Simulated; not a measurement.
SrBe13 — quadrupolar parameters

The cell is a Materials Project structure (computed, not necessarily an observed phase), atoms as given.

Space group Fm-3c (No. 226); a = 10.4185 Å.

```
site  Wyckoff  site symmetry       x       y       z
  Sr       8a            432  0.7500  0.2500  0.2500
 Be3       8b           m-3.  0.0000  0.5000  0.5000
 Be5      96i            m..  0.1105  0.3243  0.5000
```

One atom of each set is listed; the run and its k-mesh use a cell of 28 atoms with edges of 7.37, 7.37, 7.37 Å.

Computed with an electronic-structure code: DFT, r2SCAN, plane waves and PAW, scalar-relativistic, 500 eV cutoff, Γ-centred 6×6×6 k-points, Fermi–Dirac smearing 0.05 eV.

Conventions: |V_zz| ≥ |V_yy| ≥ |V_xx|, η = (V_xx − V_yy)/V_zz, C_Q = eQV_zz/h.

⁸⁷Sr: I = 9/2, Q = 305.0 mb; Be-9: I = 3/2, Q = 52.88 mb. Nuclear quadrupole moments: year-2017 set (Pyykkö).

(1) Give the quadrupolar parameters of the distinct sites.

Results:

(1) 

| site | atoms | first shell | V_zz (10²¹ V/m²) | η | C_Q (MHz) |
| --- | --- | --- | --- | --- | --- |
| Sr | 2 | 24 Be at 3.08 Å | 0.00 | – | 0 |
| Be3 | 2 | 12 Be at 2.16 Å | 0.00 | – | 0 |
| Be5 | 24 | 10 Be at 2.16–2.33 Å | 0.18 | 0.68 | 0.236 |

Sr and Be3 sit on a cubic site, where every gradient vanishes.

With no gap above 0.1 eV, as in a metal, the gradients converge slowly in k; expect changes of a tenth or more on a denser mesh.

Time and hardware: the run behind this (28 atoms in its input) took 55 s on one thread of Arm Neoverse V2. The command was `dft run input.yaml --threads 1 --pin off --max-ram 2560MiB --backend cpu --events-out ev --progress --plain --runs-dir out`. The host was shared with other jobs. The program was a development build.
